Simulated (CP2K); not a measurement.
Ta2O5:

```
Ta O
1.0
     3.40078    0.00000    0.00000
    -0.00806    3.86025    0.00000
    -0.69986   -0.10829    8.18171
Ta O
2 5
Cartesian
  1.3540 3.7874 4.4039
  2.3994 -0.0731 8.0193
  1.4317 -0.0825 6.3326
  3.0336 3.7603 3.5191
  1.5357 0.0221 0.8299
  1.2914 1.8456 4.4828
  2.6993 1.8519 7.8392
```

The cell comes from a database or a generator and needn't be the stable form of this composition.

Base run:

* Program: CP2K 2026.2
* Functional: LDA
* Potentials or basis: POTENTIAL_UZH Ta GTH-PBE-q13, O GTH-PBE-q6; DZVP-MOLOPT-PBE-GTH basis
* Density cutoff: 11565 eV
* k mesh: 6 × 5 × 3
* Occupations: fermi-dirac, width 0.05 eV
* Spin: no spin polarisation

Its results: band gap on the k mesh 2.49 eV, indirect (least direct gap 2.89 eV); pressure -10.0 GPa; largest force 0.725 eV/Å.

The run is repeated on the same cell with these changes: functional from LDA to TPSS. What comes out?

Band gap on the k mesh 2.73 eV, indirect (least direct gap 3.17 eV); pressure -4.6 GPa; largest force 0.400 eV/Å.

TPSS gives the wider gap, since meta-GGAs in the generalised Kohn-Sham scheme recover part of the derivative discontinuity.

Caveats: the potentials were made for another functional, which shifts forces and pressure; spin-orbit coupling is left out, which moves the levels of the heavy elements; an odd mesh through Γ misses points on the zone boundary, where band edges often lie; the basis of atomic orbitals isn't converged, which shifts pressures, moduli and gaps.

Wall time of the runs with 7 atoms in the input: LDA single point, 85 s; TPSS single point, 3.6 min. They ran on one thread of Arm Neoverse V2. Launch command: `OMP_NUM_THREADS=1 cp2k.psmp -i ta2o5_scf.inp -o ta2o5_scf.out`. The times give a sense of scale, and aren't a controlled comparison. The hosts were shared, so the times are rough.
